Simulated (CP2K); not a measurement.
# Ti3AlN (Pm-3m) in CP2K: equation of state

How stiff is Ti3AlN in PBE, and what volume does it want? The cell is scaled to several volumes.

Everything below comes from runs of CP2K 2026.2. Logs are shortened: lines on timing, memory, paths and dates and some standing lists are left out, and cuts for length are marked.

## Step 1: The crystal as given

The structure is cubic, space group Pm-3m (No. 221). The conventional cell has a = 4.117 Å, b = 4.117 Å, c = 4.117 Å, α = 90.00°, β = 90.00°, γ = 90.00°. Ti (site symmetry 4/mmm) has 2 N at 2.06 Å as nearest neighbours. Around Al (site symmetry m-3m) lie 12 Ti at 2.91 Å. N (site symmetry m-3m) is surrounded by 6 Ti at 2.06 Å.

The cell comes from a database or a generator and needn't be the stable form of this composition.

## Step 2: Single point, PBE, 13.96 Å³/atom

Input file ti3aln_eos.inp:

```
&GLOBAL
  PROJECT ti3aln_eos
  RUN_TYPE ENERGY_FORCE
  PRINT_LEVEL LOW
&END GLOBAL
&FORCE_EVAL
  METHOD QS
  STRESS_TENSOR ANALYTICAL
  &DFT
    BASIS_SET_FILE_NAME BASIS_MOLOPT_UZH
    POTENTIAL_FILE_NAME POTENTIAL_UZH
    &MGRID
      CUTOFF 450
      REL_CUTOFF 60
      NGRIDS 4
    &END MGRID
    &QS
      METHOD GPW
      EPS_DEFAULT 1.0E-10
    &END QS
    &KPOINTS
      SCHEME MONKHORST-PACK 7 7 7
      GAMMA_CENTERED T
      SYMMETRY T
      SYMMETRY_BACKEND SPGLIB
    &END KPOINTS
    &SCF
      SCF_GUESS ATOMIC
      EPS_SCF 1.0E-6
      MAX_SCF 100
      ADDED_MOS 25
      CHOLESKY OFF
      EPS_EIGVAL 1.0E-7
      &DIAGONALIZATION ON
        ALGORITHM STANDARD
      &END DIAGONALIZATION
      &MIXING ON
        METHOD BROYDEN_MIXING
        ALPHA 0.4
        BETA 1.5
        NBUFFER 8
      &END MIXING
      &SMEAR ON
        METHOD FERMI_DIRAC
        ELECTRONIC_TEMPERATURE [K] 580.226
      &END SMEAR
    &END SCF
    &XC
      &XC_FUNCTIONAL PBE
      &END XC_FUNCTIONAL
    &END XC
    &PRINT
      &KPOINTS ON
      &END KPOINTS
      &MULLIKEN ON
      &END MULLIKEN
      &MO ON
        ENERGIES T
        OCCUPATION_NUMBERS T
        &EACH
          QS_SCF 0
        &END EACH
        ADD_LAST NUMERIC
      &END MO
    &END PRINT
  &END DFT
  &SUBSYS
    &CELL
      A 4.1170085867 0.0000000000 0.0000000000
      B 0.0000000000 4.1170085867 0.0000000000
      C 0.0000000000 0.0000000000 4.1170085867
      PERIODIC XYZ
    &END CELL
    &COORD
      SCALED
      Ti  0.0000000000 0.5000000000 0.5000000000
      Ti  0.5000000000 0.5000000000 0.0000000000
      Ti  0.5000000000 0.0000000000 0.5000000000
      Al  0.0000000000 0.0000000000 0.0000000000
      N   0.5000000000 0.5000000000 0.5000000000
    &END COORD
    &KIND Ti
      BASIS_SET TZVP-MOLOPT-PBE-GTH-q12
      POTENTIAL GTH-PBE-q12
    &END KIND
    &KIND Al
      BASIS_SET TZVP-MOLOPT-PBE-GTH-q3
      POTENTIAL GTH-PBE-q3
    &END KIND
    &KIND N
      BASIS_SET TZVP-MOLOPT-PBE-GTH-q5
      POTENTIAL GTH-PBE-q5
    &END KIND
    &PRINT
      &ATOMIC_COORDINATES ON
      &END ATOMIC_COORDINATES
      &CELL ON
      &END CELL
    &END PRINT
  &END SUBSYS
  &PRINT
    &FORCES ON
    &END FORCES
    &STRESS_TENSOR ON
    &END STRESS_TENSOR
  &END PRINT
&END FORCE_EVAL
```

Potentials or basis: POTENTIAL_UZH Ti GTH-PBE-q12, Al GTH-PBE-q3, N GTH-PBE-q5; TZVP-MOLOPT-PBE-GTH basis.

Launch:

```console
> OMP_NUM_THREADS=1 cp2k.psmp -i ti3aln_eos.inp -o ti3aln_eos.out
```

ti3aln_eos.out:

```text

 CP2K| version string:                                       CP2K version 2026.2
 CP2K| Input file name                                            ti3aln_eos.inp

 GLOBAL| Force Environment number                                              1
 GLOBAL| Basis set file name                                    BASIS_MOLOPT_UZH
 GLOBAL| Potential file name                                       POTENTIAL_UZH
 GLOBAL| MM Potential file name                                     MM_POTENTIAL
 GLOBAL| Coordinate file name                                      __STD_INPUT__
 GLOBAL| Method name                                                        CP2K
 GLOBAL| Project name                                                 ti3aln_eos
 GLOBAL| Run type                                                   ENERGY_FORCE
 GLOBAL| FFT library                                                       FFTW3
[... 8 lines left out ...]
 GLOBAL| CPU model name                                                  UNKNOWN

 CELL| Volume [angstrom^3]:                                            69.782306
 CELL| Vector a [angstrom]:       4.117     0.000     0.000   |a| =     4.117009
 CELL| Vector b [angstrom]:       0.000     4.117     0.000   |b| =     4.117009
 CELL| Vector c [angstrom]:       0.000     0.000     4.117   |c| =     4.117009
 CELL| Angle (b,c), alpha [degree]:                                    90.000000
 CELL| Angle (a,c), beta  [degree]:                                    90.000000
 CELL| Angle (a,b), gamma [degree]:                                    90.000000
 CELL| Numerically orthorhombic:                                             YES
 CELL| Periodicity                                                           XYZ

 CELL_REF| Volume [angstrom^3]:                                        69.782306
 CELL_REF| Vector a [angstrom     4.117     0.000     0.000   |a| =     4.117009
 CELL_REF| Vector b [angstrom     0.000     4.117     0.000   |b| =     4.117009
 CELL_REF| Vector c [angstrom     0.000     0.000     4.117   |c| =     4.117009
 CELL_REF| Angle (b,c), alpha [degree]:                                90.000000
 CELL_REF| Angle (a,c), beta  [degree]:                                90.000000
 CELL_REF| Angle (a,b), gamma [degree]:                                90.000000
 CELL_REF| Numerically orthorhombic:                                         YES
 CELL_REF| Periodicity                                                       XYZ

[... 8 lines left out ...]
 TOTAL NUMBERS AND MAXIMUM NUMBERS

  Total number of            - Atomic kinds:                                   3
                             - Atoms:                                          5
                             - Shell sets:                                     5
                             - Shells:                                        47
                             - Primitive Cartesian functions:                 27
                             - Cartesian basis functions:                    159
                             - Spherical basis functions:                    139

  Maximum angular momentum of- Orbital basis functions:                        3
                             - Local part of the GTH pseudopotential:          2
                             - Non-local part of the GTH pseudopotential:      3

 MODULE QUICKSTEP: ATOMIC COORDINATES IN ANGSTROM

   Atom Kind Element         X             Y             Z       Z(eff)     Mass
      1    1 Ti   22      0.000000      2.058504      2.058504  12.0000  47.8670
      2    1 Ti   22      2.058504      2.058504      0.000000  12.0000  47.8670
      3    1 Ti   22      2.058504      0.000000      2.058504  12.0000  47.8670
      4    2 Al   13      0.000000      0.000000      0.000000   3.0000  26.9815
      5    3 N     7      2.058504      2.058504      2.058504   5.0000  14.0067

 SCF PARAMETERS         Density guess:                                    ATOMIC
[... 9 lines left out ...]
                        --------------------------------------------------------
                        level_shift [a.u.]:                             0.000000
                        added MOs                                        25    0
                        --------------------------------------------------------
                        Mixing method:                            BROYDEN_MIXING
                                                charge density mixing in g-space
                        --------------------------------------------------------
                        Smear method:                                FERMI_DIRAC
                        Electronic temperature [K]:                        580.2
                        Electronic temperature [a.u.]:                  1.84E-03
                        Accuracy threshold:                             1.00E-10
                        --------------------------------------------------------
                        No outer SCF

 *******************************************************************************
                                    Kpoints
 *******************************************************************************
 BRILLOUIN| K-point scheme                                        Monkhorst-Pack
 BRILLOUIN| K-Point grid                                             7    7    7
 BRILLOUIN| Gamma-centered k-point mesh                                     ON
 BRILLOUIN| K-point symmetry accuracy                               0.100000E-05
 BRILLOUIN| K-Point point group symmetrization                                ON
 BRILLOUIN| Symmetry backend                                             SPGLIB
 BRILLOUIN| Symmetry reduction method                                    SPGLIB
 BRILLOUIN| Wavefunction type                                            COMPLEX
 BRILLOUIN| List of Kpoints [2 Pi/Bohr]                                       20
 BRILLOUIN| Number           Weight            X              Y              Z
 BRILLOUIN|     1           0.02332       -0.42857       -0.42857       -0.42857
 BRILLOUIN|     2           0.06997       -0.42857       -0.42857       -0.28571
 BRILLOUIN|     3           0.06997       -0.42857       -0.42857       -0.14286
 BRILLOUIN|     4           0.03499       -0.42857       -0.42857        0.00000
 BRILLOUIN|     5           0.06997       -0.42857       -0.28571       -0.28571
 BRILLOUIN|     6           0.13994       -0.42857       -0.28571       -0.14286
[... 12 lines left out ...]
 BRILLOUIN|    19           0.01749       -0.14286        0.00000        0.00000
 BRILLOUIN|    20           0.00292        0.00000        0.00000        0.00000
 *******************************************************************************

 Extrapolation method: initial_guess

 Number of electrons:                                                         44
 Number of occupied orbitals:                                                 22
 Number of molecular orbitals:                                                47

 Number of orbital functions:                                                139
 Number of independent orbital functions:                                    139

 SCF WAVEFUNCTION OPTIMIZATION

  Step     Update method      Time    Convergence         Total energy    Change
  ------------------------------------------------------------------------------
     1 NoMix/Diag. 0.40E+00    7.4     1.35825459      -187.8444678480 -1.88E+02
     2 Broy./Diag. 0.40E+00    6.2     0.20195893      -187.5116501806  3.33E-01
     3 Broy./Diag. 0.40E+00    6.2     0.14183339      -186.6861171808  8.26E-01
     4 Broy./Diag. 0.40E+00    6.2     0.06621287      -186.3494134132  3.37E-01
     5 Broy./Diag. 0.40E+00    6.2     0.03713476      -186.5909751135 -2.42E-01
     6 Broy./Diag. 0.40E+00    6.2     0.01037855      -186.4196004607  1.71E-01
     7 Broy./Diag. 0.40E+00    6.2     0.00486959      -186.3706177101  4.90E-02
     8 Broy./Diag. 0.40E+00    6.3     0.00370215      -186.3829992789 -1.24E-02
     9 Broy./Diag. 0.40E+00    6.3     0.00058218      -186.4006577083 -1.77E-02
    10 Broy./Diag. 0.40E+00    6.2     0.00012263      -186.3973616579  3.30E-03
    11 Broy./Diag. 0.40E+00    6.2     0.00006486      -186.3975170259 -1.55E-04
    12 Broy./Diag. 0.40E+00    6.2     0.00000615      -186.3977759335 -2.59E-04
    13 Broy./Diag. 0.40E+00    6.2     0.00000579      -186.3978541338 -7.82E-05
    14 Broy./Diag. 0.40E+00    6.3     0.00000086      -186.3978526656  1.47E-06

  *** SCF run converged in    14 steps ***

  Electronic density on regular grids:        -43.9999999996        0.0000000004
  Core density on regular grids:               43.9999999975       -0.0000000025
  Total charge density on r-space grids:       -0.0000000022
  Total charge density g-space grids:          -0.0000000022

  Overlap energy of the core charge distribution:               0.00000000000002
  Self energy of the core charge distribution:               -350.36758053073112
  Core Hamiltonian energy:                                     90.06678387758474
  Hartree energy:                                              99.35037693162199
  Exchange-correlation energy:                                -25.44612042761985
  Electronic entropic energy:                                  -0.00131251656798
  Fermi energy:                                                 0.40424211438587

  Total energy:                                              -186.39785266563010
  Total energy (extrapolated to T->0):                       -186.39719640734612

 MO| EIGENVALUES AND OCCUPATION NUMBERS FOR K POINT 1
 MO|
 MO|  Index      Eigenvalue [a.u.]        Eigenvalue [eV]             Occupation
 MO|      1              -1.689500             -45.973637               2.000000
 MO|      2              -1.689256             -45.966986               2.000000
 MO|      3              -1.689256             -45.966986               2.000000
 MO|      4              -0.839941             -22.855963               2.000000
 MO|      5              -0.825870             -22.473065               2.000000
 MO|      6              -0.825760             -22.470066               2.000000
[... 39 lines left out ...]
 MO|     46               1.057104              28.765269               0.000000
 MO|     47               1.057104              28.765269               0.000000
 MO| Sum:                                                              45.863594
 MO| E(Fermi):            0.404242 a.u.         10.999987 eV
[... 685 lines left out ...]
 MO|     46               1.001958              27.264672               0.000000
 MO|     47               1.021465              27.795484               0.000000
 MO| Sum:                                                              44.001947
 MO| E(Fermi):            0.404242 a.u.         10.999987 eV

 [... the levels of further k-points ...]

 !-----------------------------------------------------------------------------!
                     Mulliken Population Analysis

 #  Atom  Element  Kind  Atomic population                           Net charge
       1     Ti       1         11.553845                              0.446155
       2     Ti       1         11.553845                              0.446155
       3     Ti       1         11.553845                              0.446155
       4     Al       2          3.325887                             -0.325887
       5     N        3          6.012578                             -1.012578
 # Total charge                             44.000000                  0.000000

 !-----------------------------------------------------------------------------!

 ENERGY| Total FORCE_EVAL ( QS ) energy [hartree]           -186.397854830775998

 FORCES| Atomic forces [hartree/bohr]
 FORCES|   Atom     x               y               z               |f|
 FORCES|      1  9.31348832E-10 -8.43435349E-10 -8.42688154E-10   1.51291677E-09
 FORCES|      2 -8.43133086E-10 -8.43345968E-10  9.31550489E-10   1.51323896E-09
 FORCES|      3 -8.43205485E-10  9.31114217E-10 -8.42703910E-10   1.51265299E-09
 FORCES|      4  2.86294289E-12  2.89853099E-12  2.86906521E-12   4.98291672E-12
 FORCES|      5 -1.61867967E-10 -1.61211565E-10 -1.63007573E-10   2.80645464E-10
 FORCES| Sum    -9.13994764E-10 -9.13980134E-10 -9.13980083E-10
 FORCES| Total atomic force                                       1.58306845E-09

 STRESS| Analytical stress tensor [bar]
 STRESS|                        x                   y                   z
 STRESS|      x        1.73525163868E+04  -1.74710299193E-04  -1.75028932321E-04
 STRESS|      y       -1.74710299193E-04   1.73525163868E+04  -1.75229609717E-04
 STRESS|      z       -1.75028932321E-04  -1.75229609717E-04   1.73525163869E+04
 STRESS| 1/3 Trace                                             1.73525163868E+04
 STRESS| Determinant                                           5.22501317178E+12

 STRESS| Eigenvectors and eigenvalues of the analytical stress tensor [bar]
 STRESS|                        1                   2                   3
 STRESS| Eigenvalues   1.73525160369E+04   1.73525165615E+04   1.73525165622E+04
 STRESS|      x           0.576910327201      0.707106547624     -0.408870156254
 STRESS|      y           0.577574208436     -0.707106547624     -0.407931812999
 STRESS|      z           0.577566020571      0.000812781139      0.816343574280
```

Wall time 1.8 min (1 thread of Arm Neoverse V1, shared host); peak memory 0.56 GiB.

Results:

* Free energy: -5072.1436 eV
* Pressure: 1.7 GPa
* Band gap on the k mesh: none (metal or under the smearing width)
* Mulliken charges: Ti +0.45; Al -0.33; N -1.01 e

Caveat: Mulliken charges move with the basis; the basis of atomic orbitals isn't converged, which shifts pressures, moduli and gaps.

## Step 3: Single point, PBE, 13.68 Å³/atom (volume scaled by 0.98)

Edit ti3aln_eos.inp of step 2 so:

```diff
@@ -11,2 +11,3 @@
     POTENTIAL_FILE_NAME POTENTIAL_UZH
+    WFN_RESTART_FILE_NAME previous-RESTART.kp
     &MGRID
@@ -27,3 +28,3 @@
     &SCF
-      SCF_GUESS ATOMIC
+      SCF_GUESS RESTART
       EPS_SCF 1.0E-6
@@ -68,5 +69,5 @@
     &CELL
-      A 4.1170085867 0.0000000000 0.0000000000
-      B 0.0000000000 4.1170085867 0.0000000000
-      C 0.0000000000 0.0000000000 4.1170085867
+      A 4.0893768240 0.0000000000 0.0000000000
+      B 0.0000000000 4.0893768240 0.0000000000
+      C 0.0000000000 0.0000000000 4.0893768240
       PERIODIC XYZ
```

Potentials or basis: POTENTIAL_UZH Ti GTH-PBE-q12, Al GTH-PBE-q3, N GTH-PBE-q5; TZVP-MOLOPT-PBE-GTH basis.

Launch:

```console
> OMP_NUM_THREADS=1 cp2k.psmp -i ti3aln_eos.inp -o ti3aln_eos.out
```

Wall time 4.4 min (1 thread of Arm Neoverse V1, shared host); peak memory 0.55 GiB.

The run converged. Its results:

```yaml
Free_energy: -5072.1133 eV
Pressure: 5.3 GPa
Band_gap_on_the_k_mesh: none (metal or under the smearing width)
Mulliken_charges: Ti +0.44; Al -0.34; N -0.98 e
```

Caveat: Mulliken charges move with the basis; the basis of atomic orbitals isn't converged, which shifts pressures, moduli and gaps.

## Step 4: Single point, PBE, 14.24 Å³/atom (volume scaled by 1.02)

Edit ti3aln_eos.inp of step 3 so:

```diff
@@ -69,5 +69,5 @@
     &CELL
-      A 4.0893768240 0.0000000000 0.0000000000
-      B 0.0000000000 4.0893768240 0.0000000000
-      C 0.0000000000 0.0000000000 4.0893768240
+      A 4.1442743388 0.0000000000 0.0000000000
+      B 0.0000000000 4.1442743388 0.0000000000
+      C 0.0000000000 0.0000000000 4.1442743388
       PERIODIC XYZ
```

Launch:

```console
> OMP_NUM_THREADS=1 cp2k.psmp -i ti3aln_eos.inp -o ti3aln_eos.out
```

Wall time 80 s (1 thread of Arm Neoverse V1, shared host); peak memory 0.55 GiB.

The run converged. Its results:

| Item | Value |
| --- | --- |
| Free energy | -5072.1445 eV |
| Pressure | -1.5 GPa |
| Band gap on the k mesh | none (metal or under the smearing width) |
| Mulliken charges | Ti +0.45; Al -0.32; N -1.04 e |

Caveat: Mulliken charges move with the basis; the basis of atomic orbitals isn't converged, which shifts pressures, moduli and gaps.

(Continued in part 2 of 2.)
